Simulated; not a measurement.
**NbH under pressure: fit and missing row**

NbH, I4/mmm, a = 3.214 Å, c = 3.928 Å. The structure is a Materials Project entry; whether it is the stable form wasn't checked. The program: PBE, PAW, 420 eV, Γ-centred 18×18×18 mesh on 2 atoms, Gaussian smearing 0.10 eV; no spin polarisation. Cell and atoms are relaxed at each pressure, and no other structure is tried, so the rows at high pressure may lie past a change of phase.

```tsv
V (Å³/atom)	P (GPa)
?	59.98
8.935	29.99
9.452	15.02
9.753	8.01
9.990	3.00
10.144	0.00
10.311	-3.00
```

**Question.** Take V0 = 10.144 Å³/atom, fit the third-order Birch–Murnaghan form to the other rows, and predict the missing volume.

**Answer.** With the Eulerian strain f = ½[(V0/V)^(2/3) − 1] and y = P/[3f(1 + 2f)^(5/2)], the form is the line y = B0 + 1.5 B0 (B0′ − 4) f. Rows (f, y): 0.04414, 183.3; 0.02412, 184.5; 0.01328, 188.3; 0.00513, 190.0; -0.00541, 189.9. Means f = 0.01625, y = 187.20; Σ(Δf)² = 0.001441, ΣΔfΔy = -0.2229; the slope is their ratio. y = 189.7 − 154.6 f GPa, so B0 = 189.7 GPa and B0′ = 4 + 2 × (-154.6)/(3 × 189.7) = 3.46. P = 59.98 GPa is met at f = 0.07826 (y = 177.60), so V = V0 (1 + 2f)^(−3/2) = 8.156 Å³/atom. The run gave 8.193 Å³/atom, so the fit is 0.037 Å³/atom too low, 1.7 % of the span of the series, against an rms of 0.002 Å³/atom on the fitted rows. The row lies outside the fitted range. A fourth-order term fitted to the same rows gives P = 58.47 GPa at this row's volume (the line 58.29, the run 59.98), no gain. Also, this row ran on the mesh 20×20×20, its neighbour on 18×18×18, which can shift it a little.

The mesh isn't the same in all rows (18×18×18, 20×20×20).

Timing: 7 of the runs behind this (inputs of 2 atoms) took 27 to 54 s of wall time each (median 42 s), on one thread (processor not recorded). For example: PBE cell relaxation, 44 s. Launch command: `dft run input.yaml --threads 1 --pin off --max-ram 1331MiB --backend cpu --events-out ev --progress --plain --runs-dir out`. The program was a development build.
